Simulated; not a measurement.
Al3Ni5: iterations to self-consistency

Level of theory: DFT PBE, scalar-relativistic, plane waves, PAW.

```
Al Ni
1.0
     3.27785   -3.70047    0.00000
     3.27785    3.70047    0.00000
     0.00000    0.00000    3.72527
Al Ni
3 5
Direct
  0.50000 0.50000 0.00000
  0.77874 0.22126 0.50000
  0.22126 0.77874 0.50000
  0.00000 0.00000 0.00000
  0.00000 0.50000 0.00000
  0.50000 0.00000 0.00000
  0.27589 0.27589 0.50000
  0.72411 0.72411 0.50000
```

```
plane-wave cutoff : 420 eV
Γ-centred k-mesh  : 8×8×10
occupation rule   : Gaussian smearing, 0.1 eV
spin treatment    : unpolarised
```

Each run starts from superposed atomic densities and uses the program's default quasi-Newton mixer with a history of 8, at most 120 iterations and the default threshold on the density residual; only the mixing preconditioner differs.

```
mixing preconditioner iterations converged density residual (eV) at iterations 1, 3, 5
               kerker          14        yes                                 7.4 1.3 0.11
           kerker-dos          13        yes                                 7.4 1.4 0.15
                 ldos           9        yes                               7.4 1.3 0.0022
         local-kerker          13        yes                               7.4 0.88 0.036
```

Cost: 4 runs of about 6.5 core-minutes in all, on Intel Xeon Processor @ 2.50GHz (Skylake/Cascade Lake) (shared hosts).